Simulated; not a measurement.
The system is InTe.

```
Te In
1.0
     0.00000    3.08000    3.08000
     3.08000    0.00000    3.08000
     3.08000    3.08000    0.00000
Te In
1 1
Direct
  0.50000 0.50000 0.50000
  0.00000 0.00000 0.00000
```

Base run:

```yaml
Program: an electronic-structure code
Functional: PBEsol
Potentials_or_basis: built-in PAW
Cutoff: "420 eV (not typed: the program's choice for these potentials)"
k_mesh: 8 × 8 × 8
Occupations: fermi-dirac, width 0.05 eV
Spin: no spin polarisation
```

Its results: band gap on the k mesh none (metal or under the smearing width); pressure 0.1 GPa.

The run is repeated on the same cell with these changes: functional from PBEsol to PBE; cutoff from 420 eV (not typed: the program's choice for these potentials) to 250 eV. What comes out?

Band gap on the k mesh none (metal or under the smearing width); pressure 3.1 GPa.

PBE binds less tightly than PBEsol, so the same cell stands under more pressure.

Caveats: spin-orbit coupling is left out, which moves the levels of the heavy elements (some runs); the PAW data sets come from PBE, with cores solved anew for the run's functional, which leaves a small shift of forces and pressure (some runs); the pressure holds a Pulay correction of +38.1 GPa for the finite cutoff (some runs); the cutoff lies under the one recommended for these potentials (some runs).

Wall time of the runs with 2 atoms in the input: PBE single point, 0.6 s; PBEsol band structure, 2.6 s. They ran on 2 threads of Arm Neoverse V2. Launch command: `dft run input.yaml --threads 2 --pin off --max-ram 5120MiB --backend cpu --events-out ev --progress --plain --runs-dir out`. The times give a sense of scale, and aren't a controlled comparison. The hosts were shared with other jobs. The program was a development build.
